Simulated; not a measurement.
**Run record: CrSb2**

CrSb2 is taken as an experimental structure (space group Pnnm), 6 atoms in the cell. Source: COD entry 9012573; the sample's temperature and pressure aren't taken into account, and it need not be the stable phase.

The calculation used DFT, PBE, PAW, plane waves, scalar-relativistic.

Input file:

```yaml
crystal:
  lattice:
    - [6.0275, 0.0, 0.0]
    - [0.0, 6.8738, 0.0]
    - [0.0, 0.0, 3.2715]
  atoms:
    - { symbol: Cr, position: [0.0, 0.0, 0.0], spin: 3.0 }
    - { symbol: Cr, position: [0.5, 0.5, 0.5], spin: 3.0 }
    - { symbol: Sb, position: [0.1764, 0.3638, 0.0] }
    - { symbol: Sb, position: [0.8236, 0.6362, 0.0] }
    - { symbol: Sb, position: [0.6764, 0.1362, 0.5] }
    - { symbol: Sb, position: [0.3236, 0.8638, 0.5] }
  symmetry: { detect: false, time_reversal: true }
magnetization:
  spin_polarized: true
hamiltonian:
  xc: pbe
  pseudopotentials: { kind: paw }
basis:
  ecutwfc: 420
kpoints:
  mp_grid: { grid: [5, 4, 8] }
scf:
  occupations: { method: fermi_dirac, width: 0.05 }
  lower_state_search: "off"
output:
  forces: true
  stress: true
```

What the program printed (shortened):

```
Pseudopotentials: kind: paw
Pseudopotential: Cr, paw, valence charge 14, recommended cutoff 420 eV (normal), Cr.paw
Pseudopotential: Sb, paw, valence charge 15, recommended cutoff 420 eV (normal), Sb.paw
Functional definition: PBE
Crystal: 6 atoms, lattice volume = 135.544 Å³
Basis set: ecut = 420 eV, 2649 PW (Γ), exchange–correlation on 90×96×48 points (8 copies of the dense FFT grid, shifted against one another)
Bands: 57, of which v1, the nominal top of the filled ones, is band 44 counted from 1 (43 counted from 0)
Symmetry: 1 space group operations
k-points: 82 of 160 (time reversal used)
Non-local potential: Cr, projectors of the file, l = 0: 3, l = 1: 2, l = 2: 3, l = 3: 1
Non-local potential: Sb, projectors of the file, l = 0: 2, l = 1: 2, l = 2: 2, l = 3: 2
Initial density: superposition of atomic densities (chi_scale 0.1, normalization cell)
Starting moments: Σ|m| = 6 μB on 2 of 6 sites
Initial wavefunctions: pseudopotential atomic-orbital guess
Functional: x = pbe(κ = 0.804, μ = 0.2195149727645171), c = pbe(β = 0.06672455060314922)
SCF iter   1: F=—  HF=-32695.023411 eV  |F-HF|=—  |Δ(HF+E_count)|=         —  Δρ=8.43e-2 (↑8.43e-2 ↓3.45e-2)  dr2=2.13e1  dr2_m=9.82e-1  M=4.046 μB ∫|m|=4.861 μB  β_m=0.30  ethr=3.10e-3  ⟨swp⟩=7.7  Hψ=36626  notcnv=0  defer=10
preconditioner: auto → Kerker (q_TF=auto, 2.539 Å⁻¹)  [metal: Δε(μ)=0.017 eV  Ē_g=7.507 eV  σ=0.050 eV  W_gap=0.09  n_scr=38 (ndim 8)  ℏωp=18.0 eV  f_vac=0.000  D(μ)=4.23/eV (n_scr^D=38)]
spin=Collinear: Kerker preconditioning applied to the charge; magnetization (m = ρ↑ − ρ↓) channel mixes plain (no charge-response kernel on spin).
SCF iter   2: F=—  HF=-32692.912712 eV  |F-HF|=—  |Δ(HF+E_count)|=    2.11e0  Δρ=2.42e-2 (↑2.42e-2 ↓1.51e-2)  dr2=1.76e0  dr2_m=1.56e-1  M=5.324 μB ∫|m|=6.271 μB  β_m=0.30  ethr=3.10e-3  ⟨swp⟩=3.2  Hψ=23370  notcnv=0  defer=506
Mixer restart at iter 2: flushing history
spin-set hold released at iteration 2 (the charge has settled, or the pull on large starting moments outlasts its swing): the magnetisation degrees of freedom join the quasi-Newton model from the next iteration; the mixer history was flushed
SCF iter   3: F=—  HF=-32692.795463 eV  |F-HF|=—  |Δ(HF+E_count)|=   1.17e-1  Δρ=1.20e-2 (↑1.19e-2 ↓1.20e-2)  dr2=6.11e-1  dr2_m=4.11e-2  M=5.066 μB ∫|m|=6.078 μB  β_m=0.34  ethr=2.00e-3  ⟨swp⟩=2.0  Hψ=12346  notcnv=0  defer=496
SCF iter   4: F=—  HF=-32692.780527 eV  |F-HF|=—  |Δ(HF+E_count)|=   1.49e-2  Δρ=8.81e-3 (↑8.81e-3 ↓8.78e-3)  dr2=3.56e-1  dr2_m=2.84e-2  M=5.132 μB ∫|m|=6.169 μB  β_m=0.44  ethr=6.94e-4  ⟨swp⟩=2.0  Hψ=10792  notcnv=0  defer=486
SCF iter   5: F=—  HF=-32692.773315 eV  |F-HF|=—  |Δ(HF+E_count)|=   7.21e-3  Δρ=3.59e-3 (↑3.59e-3 ↓2.94e-3)  dr2=7.96e-2  dr2_m=3.51e-3  M=5.116 μB ∫|m|=6.207 μB  β_m=0.68  ethr=4.05e-4  ⟨swp⟩=2.3  Hψ=12694  notcnv=0  defer=486
SCF iter   6: F=—  HF=-32692.766889 eV  |F-HF|=—  |Δ(HF+E_count)|=   6.43e-3  Δρ=3.00e-3 (↑3.00e-3 ↓1.58e-3)  dr2=4.32e-2  dr2_m=1.65e-3  M=5.151 μB ∫|m|=6.246 μB  β_m=0.59  ethr=9.05e-5  ⟨swp⟩=2.0  Hψ=13493  notcnv=0  defer=489
SCF iter   7: F=—  HF=-32692.766325 eV  |F-HF|=—  |Δ(HF+E_count)|=   5.63e-4  Δρ=2.22e-3 (↑2.22e-3 ↓1.29e-3)  dr2=2.17e-2  dr2_m=1.30e-3  M=5.158 μB ∫|m|=6.253 μB  β_m=0.58  ethr=4.91e-5  ⟨swp⟩=2.0  Hψ=10267  notcnv=0  defer=491
SCF iter   8: F=—  HF=-32692.766565 eV  |F-HF|=—  |Δ(HF+E_count)|=   2.39e-4  Δρ=1.23e-3 (↑1.23e-3 ↓9.87e-4)  dr2=2.66e-3  dr2_m=1.19e-3  M=5.191 μB ∫|m|=6.283 μB  β_m=0.79  ethr=2.47e-5  ⟨swp⟩=1.0  Hψ=8907  notcnv=0  defer=491
SCF iter   9: F=—  HF=-32692.770193 eV  |F-HF|=—  |Δ(HF+E_count)|=   3.63e-3  Δρ=2.78e-3 (↑2.78e-3 ↓5.95e-4)  dr2=8.98e-3  dr2_m=3.19e-3  M=5.336 μB ∫|m|=6.425 μB  β_m=0.14  ethr=3.02e-6  ⟨swp⟩=2.0  Hψ=15785  notcnv=0  defer=491  recentre
SCF iter  10: F=—  HF=-32692.767938 eV  |F-HF|=—  |Δ(HF+E_count)|=   2.26e-3  Δρ=1.04e-3 (↑1.04e-3 ↓1.01e-3)  dr2=3.16e-4  dr2_m=1.24e-3  M=5.259 μB ∫|m|=6.349 μB  β_m=0.95  ethr=3.02e-6  ⟨swp⟩=2.0  Hψ=15857  notcnv=0  defer=491
SCF iter  11: F=—  HF=-32692.771889 eV  |F-HF|=—  |Δ(HF+E_count)|=   3.95e-3  Δρ=1.67e-3 (↑1.67e-3 ↓6.12e-4)  dr2=2.39e-3  dr2_m=1.46e-3  M=5.436 μB ∫|m|=6.528 μB  β_m=0.22  ethr=3.60e-7  ⟨swp⟩=2.4  Hψ=16587  notcnv=0  defer=491
SCF iter  12: F=—  HF=-32692.773046 eV  |F-HF|=—  |Δ(HF+E_count)|=   1.16e-3  Δρ=2.66e-4 (↑2.06e-4 ↓2.66e-4)  dr2=2.45e-4  dr2_m=1.59e-5  M=5.537 μB ∫|m|=6.638 μB  β_m=0.66  ethr=3.60e-7  ⟨swp⟩=2.4  Hψ=17574  notcnv=0  defer=491
SCF iter  13: F=—  HF=-32692.772638 eV  |F-HF|=—  |Δ(HF+E_count)|=   4.08e-4  Δρ=6.43e-4 (↑6.43e-4 ↓4.84e-4)  dr2=3.09e-4  dr2_m=3.56e-4  M=5.597 μB ∫|m|=6.705 μB  β_m=0.76  ethr=2.79e-7  ⟨swp⟩=2.0  Hψ=16429  notcnv=0  defer=491  recentre
SCF iter  14: F=—  HF=-32692.772817 eV  |F-HF|=—  |Δ(HF+E_count)|=   1.78e-4  Δρ=4.26e-4 (↑4.26e-4 ↓3.29e-4)  dr2=1.03e-4  dr2_m=1.64e-4  M=5.510 μB ∫|m|=6.609 μB  β_m=0.70  ethr=2.79e-7  ⟨swp⟩=2.2  Hψ=16737  notcnv=0  defer=491
SCF iter  15: F=—  HF=-32692.773023 eV  |F-HF|=—  |Δ(HF+E_count)|=   2.07e-4  Δρ=6.16e-5 (↑6.16e-5 ↓6.12e-5)  dr2=1.34e-5  dr2_m=2.99e-6  M=5.558 μB ∫|m|=6.661 μB  β_m=0.85  ethr=1.17e-7  ⟨swp⟩=2.1  Hψ=16504  notcnv=0  defer=497
SCF iter  16: F=—  HF=-32692.773032 eV  |F-HF|=—  |Δ(HF+E_count)|=   8.09e-6  Δρ=6.68e-5 (↑6.68e-5 ↓4.75e-5)  dr2=1.03e-6  dr2_m=3.92e-6  M=5.547 μB ∫|m|=6.649 μB  β_m=0.85  ethr=1.53e-8  ⟨swp⟩=2.0  Hψ=16478  notcnv=0  defer=507
SCF iter  17: F=—  HF=-32692.773035 eV  |F-HF|=—  |Δ(HF+E_count)|=   3.57e-6  Δρ=2.40e-5 (↑2.40e-5 ↓1.93e-5)  dr2=1.21e-7  dr2_m=5.64e-7  M=5.550 μB ∫|m|=6.653 μB  β_m=0.93  ethr=1.17e-9  ⟨swp⟩=2.0  Hψ=16233  notcnv=0  defer=507
iter 18 met the thresholds in force, and the SCF goes on: an eigenvalue changes by 0.68 meV, over its tolerance of 0.50 meV (output.eigenvalues, Limitations)
SCF iter  18: F=-32692.773036 eV  HF=-32692.773036 eV  |F-HF|=1.29e-8  |Δ(HF+E_count)|=   6.29e-7  Δρ=3.23e-6 (↑3.23e-6 ↓1.52e-6)  dr2=1.61e-8  dr2_m=5.21e-9  M=5.552 μB ∫|m|=6.655 μB  β_m=0.96  ethr=1.14e-10  ⟨swp⟩=4.9  Hψ=27741  notcnv=0
iter 19 met the thresholds in force, and the SCF goes on: an eigenvalue changes by 0.68 meV, over its tolerance of 0.50 meV (output.eigenvalues, Limitations)
SCF iter  19: F=-32692.773036 eV  HF=-32692.773036 eV  |F-HF|=1.17e-8  |Δ(HF+E_count)|=   3.19e-9  Δρ=1.49e-6 (↑1.49e-6 ↓1.21e-6)  dr2=1.21e-8  dr2_m=7.41e-10  M=5.552 μB ∫|m|=6.655 μB  β_m=1.00  ethr=1.83e-11  ⟨swp⟩=1.0  Hψ=25762  notcnv=0
Mixer restart at iter 19: flushing history
SCF iter  20: F=-32692.773031 eV  HF=-32692.773036 eV  |F-HF|=4.72e-6  |Δ(HF+E_count)|=   2.10e-7  Δρ=2.74e-5 (↑2.74e-5 ↓1.39e-5)  dr2=4.86e-6  dr2_m=6.37e-8  M=5.552 μB ∫|m|=6.655 μB  β_m=1.00  ethr=1.38e-11  ⟨swp⟩=2.9  Hψ=17129  notcnv=0  defer=507  κ⁻¹=1.0e0(r=1)
SCF iter  21: F=-32692.773036 eV  HF=-32692.773036 eV  |F-HF|=9.90e-8  |Δ(HF+E_count)|=   2.01e-7  Δρ=4.98e-6 (↑4.98e-6 ↓2.27e-6)  dr2=1.03e-7  dr2_m=2.67e-9  M=5.552 μB ∫|m|=6.655 μB  β_m=1.00  ethr=1.38e-11  ⟨swp⟩=2.8  Hψ=16784  notcnv=0  defer=507  κ⁻¹=5.8e-3(r=2)
SCF iter  22: F=-32692.773036 eV  HF=-32692.773036 eV  |F-HF|=3.81e-9  |Δ(HF+E_count)|=   9.11e-9  Δρ=1.03e-6 (↑1.03e-6 ↓1.87e-7)  dr2=4.19e-9  dr2_m=2.59e-10  M=5.552 μB ∫|m|=6.655 μB  ethr=1.38e-11  ⟨swp⟩=3.0  Hψ=20853  notcnv=0
SCF 1 converged in 22 iterations: F = -32692.773036 eV  dr2 = 4.19e-9
  greatest PAW one-centre occupation: 1.000 electrons in one spin orbital (limit 2), on the Cr atom at site 0 (counted from 0), in its partial waves of l = 0
SCF converged after 22 iterations
an eigenvalue changed by more than its tolerance at an iteration that met the thresholds in force, so the SCF went on 2 times, its first undamped step at iteration 19: the last check found none over its tolerance
Magnetization: 5.5521 μB (46.7761 up, 41.2239 down)
Absolute magnetization: 6.6691 μB (∫|ρ↑−ρ↓|, with the PAW one-centre terms)
Spin contamination: 0.3159 ħ² per cell (⟨S²⟩ above its minimum at these occupations)
Per-site moments (μB) at R_I (Å): [(2.7490, 1.1188), (2.7491, 1.1188), (-0.0752, 1.1188), (-0.0752, 1.1188), (-0.0752, 1.1188), (-0.0752, 1.1188)]
Free energy (F): -32692.773036 eV
Harris-Foulkes:  -32692.773036 eV  (|F-HF|=3.81e-9)
Internal energy: -32692.745998 eV  (E = F + TS)
E sigma→0 (E₀):  -32692.759517 eV
Entropy (-TS):   -0.027038 eV (-4.506 meV/atom)
Fermi energy:    12.373795 eV
--- Per-component energies (eV) ---
  E_band       = -1000.624147
  E_kinetic    = 1517.122393
  E_local      = -9154.679264  (includes V_loc(G=0)·N_el)
  E_nonlocal   = 1619.013215
  E_hartree    = 4116.739357
  E_xc         = -832.501601
  E_vxc        = -740.739073  (∫ρ·V_xc dr)
  E_paw        = -20703.130194  (= ΣΔE_a)
  E_vpaw       = -2474.822055  (= ΣTr[D̂ρ^β])
  E_aug_tail   = 0.000725  (compensation charges beyond the density's cutoff)
  E_ewald      = -9255.310629
  E_smearing   = -0.027038  (= −TS)
  E_closure    = 0.000000  (closes the sum)
  Σ components = -32692.773036   (vs F -32692.773036, Δ=0.00e0)
--- Forces (eV/Å), atoms counted from 1 ---
  atom   1  Cr     0.00000001     0.00000000    -0.00000000
  atom   2  Cr    -0.00000000    -0.00000000    -0.00000000
  atom   3  Sb     0.16977375    -0.21437863     0.00000000
  atom   4  Sb    -0.16977374     0.21437862    -0.00000000
  atom   5  Sb     0.16983927     0.21433245     0.00000000
  atom   6  Sb    -0.16983927    -0.21433244    -0.00000000
  max |Σ_I F_I| component: 9.68e-9 eV/Å
--- Stress (GPa, compression-positive) ---
        2.985014       0.000069      -0.000000
        0.000068       1.660537      -0.000000
       -0.000000      -0.000000       4.202994
  P = ⅓ Tr σ = 2.9495 GPa (29.495 kbar)
```

Among 14 converged runs of this cell from various starts and settings, this end is the lowest found.

The run took 63 s on 2 threads of x86-64 server CPU (shared host), peak memory 1.1 GiB.
